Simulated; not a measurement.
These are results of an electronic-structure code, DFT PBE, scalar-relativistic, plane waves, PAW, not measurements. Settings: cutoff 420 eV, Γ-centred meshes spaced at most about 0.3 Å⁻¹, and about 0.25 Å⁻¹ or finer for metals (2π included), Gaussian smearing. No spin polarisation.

All energies are static (0 K, no zero-point motion).

Compare these two cells of In₄Te₃, each relaxed at this level.

A.

```cif
data_structure
_symmetry_space_group_name_H-M 'Pnnm'
_symmetry_Int_Tables_number 58
_cell_length_a 13.0356
_cell_length_b 16.1080
_cell_length_c 4.5129
_cell_angle_alpha 90.000
_cell_angle_beta 90.000
_cell_angle_gamma 90.000
_cell_volume 947.62
loop_
_atom_site_label
_atom_site_type_symbol
_atom_site_symmetry_multiplicity
_atom_site_Wyckoff_symbol
_atom_site_fract_x
_atom_site_fract_y
_atom_site_fract_z
_atom_site_occupancy
In1 In 4 g 0.65713 0.28486 0.00000 1
In2 In 4 g 0.47477 0.18504 0.00000 1
In3 In 4 g 0.60838 0.57122 0.00000 1
In4 In 4 g 0.35338 0.03865 0.00000 1
Te1 Te 4 g 0.35399 0.92658 0.50000 1
Te2 Te 4 g 0.86454 0.22407 0.00000 1
Te3 Te 4 g 0.14007 0.09769 0.00000 1
```

B.

```cif
data_structure
_symmetry_space_group_name_H-M 'R-3m:H'
_symmetry_Int_Tables_number 166
_cell_length_a 4.4242
_cell_length_b 4.4242
_cell_length_c 39.2689
_cell_angle_alpha 90.000
_cell_angle_beta 90.000
_cell_angle_gamma 120.000
_cell_volume 665.66
loop_
_atom_site_label
_atom_site_type_symbol
_atom_site_symmetry_multiplicity
_atom_site_Wyckoff_symbol
_atom_site_fract_x
_atom_site_fract_y
_atom_site_fract_z
_atom_site_occupancy
In1 In 6 c 0.33333 0.66667 0.95351 1
In2 In 6 c 0.33333 0.66667 0.80769 1
Te1 Te 3 a 0.00000 0.00000 0.00000 1
Te2 Te 6 c 0.66667 0.33333 0.76351 1
```

Task: Which form is favoured at zero pressure, and by what margin per atom?

Result: A is lower, by 22 meV/atom. A has space group Pnnm (No. 58), 33.8 Å³/atom and a gap of 0.15 eV on its mesh; B has space group R-3m (No. 166), 31.7 Å³/atom and no gap. Counting Te atoms around In (those within 1.25 times the shortest such distance or 1.15 times the sum of covalent radii, 1.27 where that leaves under three; a plus sign parts nearer from farther groups; a slash parts the counts of unlike sites), A has In 3/2+2/5+2 and B has In 3/6. The lower one is the more open, so pressure narrows the difference. Origin: A, reached from a Materials Project cell; B, invented.

The k mesh leaves some 4 meV/atom of noise in the energy of each metallic cell. Spin–orbit coupling, which can matter for Te, is left out. Kohn–Sham gaps at this level usually fall short of measured ones. The missing spin–orbit coupling can work the other way here. Cells relaxed within their symmetry can be saddle points.
